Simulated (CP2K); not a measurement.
**NbB2 under changes of volume**

One of the cells (9.089 Å³/atom); the others are scaled copies at fixed shape and fractional positions:

```
Nb B
1.0
     3.08600    0.00000    0.00000
    -1.54300    2.67255    0.00000
     0.00000    0.00000    3.30600
Nb B
1 2
Cartesian
  0.0000 0.0000 0.0000
  1.5430 0.8909 1.6530
  0.0000 1.7817 1.6530
```

| Quantity | Value |
| --- | --- |
| Program | CP2K 2026.2 |
| Functional | PBE |
| Potentials or basis | POTENTIAL_UZH Nb GTH-PBE-q13, B GTH-PBE-q3; TZVP-MOLOPT-PBE-GTH basis |
| Density cutoff | 6123 eV |
| k mesh | 10 × 10 × 8 |
| Occupations | fermi-dirac, width 0.05 eV |
| Spin | no spin polarisation |

```csv
volume (Å³/atom),energy over the lowest point (meV/atom),pressure (GPa)
8.543,68.11,30.0
8.725,?,?
8.907,18.16,14.6
9.089,5.48,7.9
9.271,0.00,1.9
9.452,1.06,-3.6
9.634,8.04,-8.6
```

Problem. What does the run at 8.725 Å³/atom give?

Solution. Energy over the lowest point 38.77 meV/atom; pressure 21.9 GPa.

Worked out: A Birch-Murnaghan fit of order 3 (a polynomial in V^(-2/3)) to the other rows has its minimum at 9.33 Å³/atom with B0 = V·E''(V) = 286 GPa and B' = 3.9 at fixed shape and positions, which overstates the stiffness. It gives 38.77 meV/atom at 8.725 Å³/atom, against the run's 38.77, and -dE/dV = 21.9 GPa, against 21.9.

Energies are extrapolated to zero smearing.

Caveats: the basis of atomic orbitals isn't converged, which shifts pressures, moduli and gaps.

Time and hardware: 7 timed runs behind this (PBE single point; inputs of 3 atoms) needed 84 s to 1.9 min of wall time each (median 1.8 min), on one thread of Arm Neoverse V2. Launch command: `OMP_NUM_THREADS=1 cp2k.psmp -i nbb2_eos.inp -o nbb2_eos.out`. The hosts were shared with other jobs.
